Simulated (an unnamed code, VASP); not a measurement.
One calculation of CuO2, two programs

```
CELL_PARAMETERS angstrom
1.41261 -5.21075 0.00000
1.41261 5.21075 0.00000
0.00000 0.00000 4.34342
ATOMIC_POSITIONS crystal
Cu 0.15974 0.81686 0.75384
Cu 0.83354 0.16394 0.25433
O 0.81198 0.22952 0.75555
O 0.19162 0.77231 0.26271
O 0.53789 0.42786 0.75115
O 0.44401 0.55108 0.25154
```

Change from the starting cell: atoms moved at random, drawn with an rms of 0.05 Å.

Alike in both runs: task single point; functional PBEsol; k mesh 10 × 10 × 6; occupations fermi-dirac, width 0.05 eV; no spin polarisation.

```csv
,VASP,unnamed code
version,VASP 6.6.1,unnamed code
potentials or method,"VASP PAW PBE potentials, release 64 (Cu, O)",unnamed-code PAW
plane-wave cutoff (eV),520,420
valence electrons in the cell,46,62
```

|  | VASP | unnamed code | unnamed code less VASP |
| --- | --- | --- | --- |
| gap on the k mesh at the Fermi level (eV) | none | none | - |
| pressure (GPa) | -6.6 | -7.5 | -0.90 |
| largest component of the traceless stress (GPa) | 3.38 | 3.23 | -0.144 |
| rms of the force components (eV/Å) | 0.461 | 0.463 | +0.0016 |

Atom by atom the forces differ by 0.064 eV/Å (rms over components). A gap of «none» marks a metal or a gap that the smearing closes. The two sets of potentials don't hold the same shells in valence.

Caveats: the run has no spin polarisation; semilocal functionals often make such compounds metallic where correlation or magnetic order opens a gap, which also shifts bond lengths; the PAW data sets were made with another functional, which shifts forces and pressure a little (VASP); the pressure holds a Pulay correction of +0.9 GPa for the finite cutoff (unnamed code); the PAW data sets come from PBE, with cores solved anew for the run's functional, which leaves a small shift of forces and pressure (unnamed code).

Time and hardware:

- unnamed code: 77 s of wall time on 1 thread of an Intel Xeon at 2.3 GHz, started by `dft run input.yaml --threads 1 --pin off --max-ram 3584MiB --backend cpu --events-out ev --progress --plain --runs-dir out`.

Each run was timed once on a shared host, so it is rough. A time includes anything else that the run computed. The unnamed code was a development build. These times show the scale of the cost.
